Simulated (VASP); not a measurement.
# YTe, energy along a vibration (SMASS = -2): which settings are enough?

YTe, Fm-3m (no. 225), atoms displaced along the mode, 2 atoms in the cell. LDA, energy along a line of displacements; PAW potentials Te, Y_sv (LDA set). VASP 6.6.1.

Wanted: harmonic frequency within 1 %.

Space group without the displacement: Fm-3m (no. 225); Mode: optical mode at Gamma along [111]; Step along the mode (Å): 0.02.

POSCAR:
```
YTe
1.0
    0.0000000000      3.0400000000      3.0400000000
    3.0400000000      0.0000000000      3.0400000000
    3.0400000000      3.0400000000      0.0000000000
Te Y
1 1
Direct
   -0.0031195105     -0.0031195105     -0.0031195105
    0.5044772035      0.5044772035      0.5044772035

    0.0047416560   0.0047416560   0.0047416560
   -0.0068053494  -0.0068053494  -0.0068053494
```

The series start from k mesh: 6 × 6 × 6; Cutoff (eV): 270; Smearing width (eV): 0.15; Electronic threshold (eV): 1e-7. Each series keeps the choices made before it, and each single choice may use up half of a tolerance.

## k mesh

| k mesh | Harmonic frequency (THz) |
|---|---|
| 2 × 2 × 2 | 4.063 |
| 3 × 3 × 3 | 5.767 |
| 4 × 4 × 4 | 5.372 |
| 6 × 6 × 6 | 5.298 |
| 7 × 7 × 7 | 5.286 |
| 9 × 9 × 9 | 5.26 |
| 11 × 11 × 11 (reference) | 5.253 |

Chosen: 9 × 9 × 9, the loosest value from which every tighter one stays within half of the tolerance.

## Cutoff (eV)

| Cutoff (eV) | Harmonic frequency (THz) |
|---|---|
| 150 | 5.285 |
| 180 | 5.308 |
| 210 | 5.265 |
| 240 | 5.264 |
| 270 | 5.26 |
| 310 (reference) | 5.255 |

Chosen: 210.

## Smearing width (eV)

| Smearing width (eV) | Harmonic frequency (THz) | Time (s) |
|---|---|---|
| 0.4 | 5.244 | 62 |
| 0.3 | 5.265 | 69 |
| 0.2 | 5.27 | 70 |
| 0.15 | 5.265 | 70 |
| 0.1 (reference) | 5.267 | 66 |

Chosen: 0.4.

These runs use the 9 × 9 × 9 mesh, and narrower widths need denser meshes.

## Electronic threshold (eV)

| Electronic threshold (eV) | Harmonic frequency (THz) | Time (s) |
|---|---|---|
| 0.001 | 5.245 | 35 |
| 0.0001 | 5.244 | 38 |
| 1e-5 | 5.244 | 41 |
| 1e-6 | 5.244 | 50 |
| 1e-7 | 5.244 | 62 |
| 1e-8 (reference) | 5.244 | 73 |

Chosen: 0.001.

## All choices together

| Input | Harmonic frequency (THz) | Time (s) |
|---|---|---|
| defaults on a coarse mesh (naive) | 5.807 | 1.6 |
| chosen settings | 5.245 | 35 |
| reference settings throughout | 5.247 | 335 |

The tolerance is met.

The naive input against the chosen one: 3 × 3 × 3 k points instead of 9 × 9 × 9; PREC left to the program instead of Accurate; ENCUT left to the program instead of 210; EDIFF left to the program instead of 0.001; LASPH left to the program instead of yes; ISMEAR left to the program instead of 1; SIGMA left to the program instead of 0.4.

## The input

INCAR:
```
SYSTEM = YTe
GGA = CA ; PREC = Accurate
ENCUT = 210 ; EDIFF = 0.001
ALGO = Normal ; LREAL = .FALSE.
LASPH = .TRUE. ; ISMEAR = 1
SIGMA = 0.4 ; ISYM = 0
LWAVE = .FALSE. ; LCHARG = .FALSE.
IBRION = 0 ; SMASS = -2
POTIM = 1 ; NSW = 9
NELMIN = 4 ; IWAVPR = 11
KPAR = 2
```

KPOINTS:
```
Automatic mesh
0
Gamma
  9 9 9
  0 0 0
```

Commands:
```
cat potpaw_LDA.64/Te/POTCAR potpaw_LDA.64/Y_sv/POTCAR > POTCAR
mpirun -np 2 vasp_std > vasp.out
```

Limits: NELMIN = 4 forces that many electronic steps, so a loose EDIFF looks better here than it is.

The chosen input took VASP 6.6.1 35 s on 2 cores (Intel Xeon 6975P-C (Granite Rapids)), a shared host.
